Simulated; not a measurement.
A run on Al$_{2}$Ru that went wrong

The input below was meant for crystalline Al$_{2}$Ru, with r2SCAN, plane waves and PAW.

```yaml
crystal:
  lattice:
    - [0.0, 3.9898374997, 4.3915250777]
    - [2.3524746913, 0.0, 4.3915250777]
    - [2.3524746913, 3.9898374997, 0.0]
  atoms:
    - { symbol: Al, position: [1.1762, 0.6309, 2.1958] }
    - { symbol: Al, position: [1.1762, 3.359, 2.1958] }
    - { symbol: Al, position: [2.3525, 1.364, 4.3915] }
    - { symbol: Al, position: [2.3525, 6.6156, 4.3915] }
    - { symbol: Ru, position: [3.5287, 5.9848, 6.5873] }
    - { symbol: Ru, position: [2.3525, 3.9898, 4.3915] }
basis:
  ecutwfc: 500
kpoints:
  mp_grid: { grid: [6, 6, 6] }
hamiltonian:
  xc: r2scan
scf:
  occupations: { method: gaussian, width: 0.1 }
  max_iter: 76
output:
  forces: true
  stress: true
  eigenvalues: true
```

Command:

```bash
dft run input.yaml --threads 1 --pin off --max-ram 2560MiB --backend cpu --events-out ev --progress --plain --runs-dir out
```

Output, shortened (HF is the Harris–Foulkes energy, dr2 the density residual in eV):

```text
Pseudopotential: Al, paw, valence charge 3, recommended cutoff 500 eV (meta_gga)
Pseudopotential: Ru, paw, valence charge 16, recommended cutoff 500 eV (meta_gga)
Crystal: 6 atoms, lattice volume = 82.438 Å³
Basis set: ecut = 500 eV, 2075 PW (Γ), exchange–correlation on 180×160×144 points (64 copies of the dense FFT grid, shifted against one another)
Bands: 28, of which v1, the nominal top of the filled ones, is band 22 counted from 1 (21 counted from 0)
Symmetry: 1 space group operations
Space group: P1 (ITA 1), of the structure as read, at distance tolerance 4.4e-5 Å
k-points: 112 of 216 (time reversal used)
PAW frozen core: Al, regenerated for the run's functional (the file was generated under x = pbe(κ = 0.804, μ = 0.2195), c = pbe(β = 0.0667))
PAW frozen core: Ru, regenerated for the run's functional (the file was generated under x = pbe(κ = 0.804, μ = 0.2195), c = pbe(β = 0.0667))
Initial density: superposition of atomic densities, corrected by the library's trained network
SCF iter   1: HF=-13861.545718 eV  Δρ=3.92e-2  dr2=2.06e0  dr2_τ=1.07e0
SCF iter   2: HF=-13861.482966 eV  Δρ=2.22e-2  dr2=4.34e-1  dr2_τ=4.20e-2
SCF iter   3: HF=-13861.348229 eV  Δρ=8.77e-3  dr2=7.92e-2  dr2_τ=1.06e-2
SCF iter   4: HF=-13861.342220 eV  Δρ=2.84e-3  dr2=8.55e-3  dr2_τ=9.69e-4
   ...
SCF iter   8: HF=-13861.342000 eV  Δρ=5.27e-5  dr2=3.63e-6  dr2_τ=1.40e-7
SCF iter   9: HF=-13861.342000 eV  Δρ=1.56e-5  dr2=2.48e-7  dr2_τ=1.29e-8
SCF iter  10: F=-13861.342000 eV  HF=-13861.342000 eV  Δρ=5.90e-6  dr2=3.34e-8  dr2_τ=3.41e-9
SCF 1 converged in 10 iterations: F = -13861.342000 eV  dr2 = 3.34e-8
SCF converged after 10 iterations
Free energy (F): -13861.342000 eV
E sigma→0 (E₀):  -13861.336202 eV
Entropy (-TS):   -0.011596 eV (-1.933 meV/atom)
Fermi energy:    13.555494 eV
--- Forces (eV/Å), atoms counted from 1 ---
  atom   1  Al    18.64873970   -47.69990995    39.42647558
  atom   2  Al   -19.66264038   -30.55798530   -37.37646848
  atom   3  Al   -15.30759421    29.93030245   -30.25283543
  atom   4  Al    24.18506964    19.38399452    44.42981175
  atom   5  Ru     6.00909278    43.60928715     7.32399170
  atom   6  Ru   -13.87277680   -14.66568188   -23.55113892
--- Stress (GPa, compression-positive) ---
      104.362279      16.917670     185.279270
       16.917877     353.212499      22.550571
      185.278519      22.551116     350.638225
  P = ⅓ Tr σ = 269.4043 GPa (2694.043 kbar)
```

Problem. The run finished without an error. What is wrong all the same?

Solution. The fault is Cartesian positions typed as fractional ones. The positions, taken modulo the cell, no longer form the crystal. The cure is fractional positions.

The change to the input (which also takes the mesh and smearing and iteration limit of the reference run):

```diff
 crystal:
   atoms:
-    - { symbol: Al, position: [1.1762, 0.6309, 2.1958] }
-    - { symbol: Al, position: [1.1762, 3.359, 2.1958] }
-    - { symbol: Al, position: [2.3525, 1.364, 4.3915] }
-    - { symbol: Al, position: [2.3525, 6.6156, 4.3915] }
-    - { symbol: Ru, position: [3.5287, 5.9848, 6.5873] }
-    - { symbol: Ru, position: [2.3525, 3.9898, 4.3915] }
+    - { symbol: Al, position: [0.07906103, 0.42093897, 0.07906103] }
+    - { symbol: Al, position: [0.42093897, 0.07906103, 0.42093897] }
+    - { symbol: Al, position: [0.17093897, 0.82906103, 0.17093897] }
+    - { symbol: Al, position: [0.82906103, 0.17093897, 0.82906103] }
+    - { symbol: Ru, position: [0.75, 0.75, 0.75] }
+    - { symbol: Ru, position: [0.5, 0.5, 0.5] }
 kpoints:
-  mp_grid: { grid: [6, 6, 6] }
+  mp_grid: { grid: [10, 10, 10] }
 scf:
-  occupations: { method: gaussian, width: 0.1 }
-  max_iter: 76
+  occupations: { method: gaussian, width: 0.01 }
```

With the mended input the run converges and gives a largest force of 0.002 eV/Å, a pressure of 0.04 GPa. The faulty run's energy lay 14.39 eV per atom higher.

Time of the mended run: 81 s on 1 thread of Oxide Virtual Turin-like Processor (Zen 5) (shared host), peak memory 0.94 GiB.